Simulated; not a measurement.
## CdTe: Zn on a Cd site

Method: DFT PBE, scalar-relativistic, plane waves, PAW. Settings: 420 eV cutoff, 2×2×2 k-mesh, shifted by half a step, Gaussian smearing of 0.01 eV, collinear spin in charge +1, -1 alone.

Host crystal, relaxed:

```yaml
crystal:
  lattice:
    - [4.67673, 0.00000, 0.00000]
    - [-2.33837, 4.05017, 0.00000]
    - [0.00000, 0.00000, 7.66549]
  atoms:
    - { symbol: Cd, position: [0.33333, 0.66667, 0.00022] }
    - { symbol: Cd, position: [0.66667, 0.33333, 0.50022] }
    - { symbol: Te, position: [0.33333, 0.66667, 0.37478] }
    - { symbol: Te, position: [0.66667, 0.33333, 0.87478] }
```

Supercell of 36 atoms, rows in host cell vectors: 1 -1 1; 1 2 1; -2 -1 1. Atoms relax at the host's cell from a start displaced at random by 0.05 Å near the defect, so other minima may exist. The cell is small, so energies carry finite-size errors of tenths of an eV. The host's Kohn–Sham gap is 0.61 eV. Atoms are taken from and returned to the elements' standard states. Charged cells are corrected for image charges with the computed static dielectric tensor (mean 12.1) and aligned with the host's potential at far atoms (alignment terms reach 0.22 eV). No band-filling term is added, and the Fermi level counts from the host's valence band top.

Spin-orbit coupling is left out, which matters for the bands and energies of heavy elements. Starting moments were lost in some runs.

Defect: Zn on a Cd site at (0.333, 0.667, 0.000) of the host cell.

Question: What is the formation energy of the neutral defect?

Answer: 0.08 eV.

Question: Does the neutral defect carry a moment, and how do its surroundings relax?

Answer: The neutral run had no spin polarisation, so a moment wasn't tested. The nearest neighbours before are 4 Te at 2.87 Å; after relaxation the atoms near the site are 3 Te at 2.72 Å, 1 Te at 2.73 Å; the largest move is 0.15 Å.

Question: Charges +1, 0, -1 were computed. Which is stable where in the gap?

Answer: Among the charges computed the stable one is 0 at the valence band top and stays so across the gap. In charge +1, -1 the extra carrier would gain by moving to a band edge of the host, so it isn't bound in the gap. In charge +1, -1 the cell has partly filled bands: a level of the defect may be part filled, the carrier may sit in the host's bands, or levels may cross between the k points, so transitions that involve it are doubtful. Levels between neighbouring charges: (+1/0) -0.20 eV, (0/-1) 1.67 eV.

Cost: 7 of the runs behind this (inputs of 2 to 36 atoms) needed 10 s to 15 min of wall time each (median 63 s), on 1 to 4 threads of Arm Neoverse V2 (where recorded). For example: PBE single point, 63 s on 4 threads; PBE relaxation (3 runs), 7.6 to 15 min each on 4 threads. Launch command of the longest: `dft run input.yaml --threads 4 --pin off --max-ram 10240MiB --backend cpu --events-out ev --progress --plain --runs-dir out`. Each time covers all that its run computed. Some machines were shared, and the program was a development build.
